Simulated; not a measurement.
**Sensitivity of the gradients in AgCl with Na replacing Ag to the input**

Cell: a supercell of AgCl (space group P2_1/m) built from an entry of the Crystallography Open Database (COD) (listed for 8.6 GPa), with all atoms left at the host's positions.

Space group Pm (No. 6); a = 7.0600, b = 8.0220, c = 10.4860 Å, β = 100.69°.

```csv
site,Wyckoff,site symmetry,x,y,z
Na,1a,m,0.0785,0.0000,0.1050
Ag2,1a,m,0.0785,0.0000,0.6050
Ag3,1b,m,0.0785,0.5000,0.1050
Ag4,1b,m,0.0785,0.5000,0.6050
Ag5,1a,m,0.5785,0.0000,0.1050
Ag6,1a,m,0.5785,0.0000,0.6050
Ag7,1b,m,0.5785,0.5000,0.1050
Ag8,1b,m,0.5785,0.5000,0.6050
Ag9,2c,1,0.4215,0.2500,0.3950
Ag10,2c,1,0.4215,0.2500,0.8950
Ag13,2c,1,0.9215,0.2500,0.3950
Ag14,2c,1,0.9215,0.2500,0.8950
Cl17,1a,m,0.1540,0.0000,0.3525
Cl18,1a,m,0.1540,0.0000,0.8525
Cl19,1b,m,0.1540,0.5000,0.3525
Cl20,1b,m,0.1540,0.5000,0.8525
Cl21,1a,m,0.6540,0.0000,0.3525
Cl22,1a,m,0.6540,0.0000,0.8525
Cl23,1b,m,0.6540,0.5000,0.3525
Cl24,1b,m,0.6540,0.5000,0.8525
Cl25,2c,1,0.3460,0.2500,0.1475
Cl26,2c,1,0.3460,0.2500,0.6475
Cl29,2c,1,0.8460,0.2500,0.1475
Cl30,2c,1,0.8460,0.2500,0.6475
```

One atom of each set is listed.

Reference run. Level of theory: DFT, PBE, plane waves and PAW, scalar-relativistic, 420 eV cutoff, Γ-centred 3×3×2 k-points, Fermi–Dirac smearing 0.01 eV.

(1) The input is changed as follows: `kpoints.mp_grid.shift`: not typed → [0.5, 0.5, 0.5]. What happens to V_zz (10²¹ V/m²) and η?

Results:

(1) 

| site | V_zz reference | η reference | V_zz changed | η changed |
| --- | --- | --- | --- | --- |
| Na | 0.42 | 0.31 | 0.42 | 0.31 |
| Ag2 | 2.10 | 0.22 | 2.11 | 0.23 |
| Ag6 | 2.06 | 0.03 | 2.06 | 0.03 |
| Ag7 | 2.08 | 0.03 | 2.08 | 0.03 |
| Cl17 | -5.09 | 0.13 | -5.10 | 0.13 |
| Cl18 | -3.04 | 0.88 | -3.04 | 0.88 |
| Cl19 | -4.20 | 0.56 | -4.19 | 0.56 |
| Cl20 | -4.23 | 0.53 | -4.22 | 0.53 |
| Cl21 | -4.24 | 0.52 | -4.22 | 0.52 |
| Cl22 | -3.85 | 0.55 | -3.84 | 0.54 |
| Cl29 | 4.74 | 0.99 | 4.73 | 0.99 |
| Cl30 | -4.16 | 0.54 | -4.14 | 0.54 |

No V_zz moves by more than 0.02. The table leaves out 12 of the 24 sites, with |V_zz| up to 5.35; their tensors move by 0.03 at most along any direction. The statements above cover all sites. SCF iterations: 7 and 7.

On the reference run: Forces reach 0.9 eV/Å even beyond 5.5 Å from the defect, so the host's positions may themselves be off equilibrium. The defect repeats with the cell of 32 atoms, so it feels its images: sites between two images don't show the values beside a lone defect, and zeros or small values of η there can come from the images' arrangement. Ag and Cl carry a gradient in the pure host already, so the values there aren't the defect's effect alone. Without spin–orbit coupling (the program notes it for Ag) the gradients can shift by some per cent, and by up to a factor of two, as the program warns. With a gap of 0.9 eV on this mesh, small gradients can still move by 0.1 × 10²¹ V/m² or more as the k-mesh gets denser. The cell keeps the host's lattice, where the PBE pressure is 10 GPa. The neighbours have not yet relaxed around the defect (largest force 1.0 eV/Å), so a real crystal will differ.

Cost: of two timed runs behind this (inputs of 32 atoms), the shorter took 42 s of wall time and the longer 52 s, on 4 threads of Arm Neoverse V2. Launch command: `dft run input.yaml --threads 4 --pin off --max-ram 8192MiB --backend cpu --events-out ev --progress --plain --runs-dir out`. The machines were shared, so the times are rough. The program was a development build.
